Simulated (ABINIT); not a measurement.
Crystal: CaF2 (Fluorite).

```
CELL_PARAMETERS angstrom
0.00000 2.73100 2.73100
2.73100 0.00000 2.73100
2.73100 2.73100 0.00000
ATOMIC_POSITIONS crystal
Ca 0.00000 0.00000 0.00000
F 0.75000 0.75000 0.75000
F 0.25000 0.25000 0.25000
```

Base run:

| Quantity | Value |
| --- | --- |
| Program | ABINIT 10.8.3 (patched build) |
| Functional | PBEsol |
| Potentials or basis | JTH PAW PBE v2.0 |
| Cutoff | 626 eV |
| k mesh | 8 × 8 × 8 |
| Occupations | fermi-dirac, width 0.05 eV |
| Spin | no spin polarisation |

Its results: band gap on the k mesh 7.10 eV, indirect (least direct gap 7.36 eV); pressure -2.1 GPa.

Q: The run is repeated on the same cell with these changes: k mesh from 8 × 8 × 8 to 3 × 3 × 3. What comes out?

A: Band gap on the k mesh 7.26 eV, indirect (least direct gap 7.36 eV); pressure -2.0 GPa.

Caveats: some runs use coarse meshes; the PAW data sets were made with another functional, which shifts forces and pressure a little; an odd mesh through Γ misses points on the zone boundary, where band edges often lie (some runs).

Wall time of the runs with 3 atoms in the input: PBEsol single point, 17 s; PBEsol band structure, 1.7 min. They ran on one thread of Arm Neoverse N1. Launch command: `abinit run.abi > log 2>&1`. Each time covers all that its run computed. The hosts were shared with other jobs.
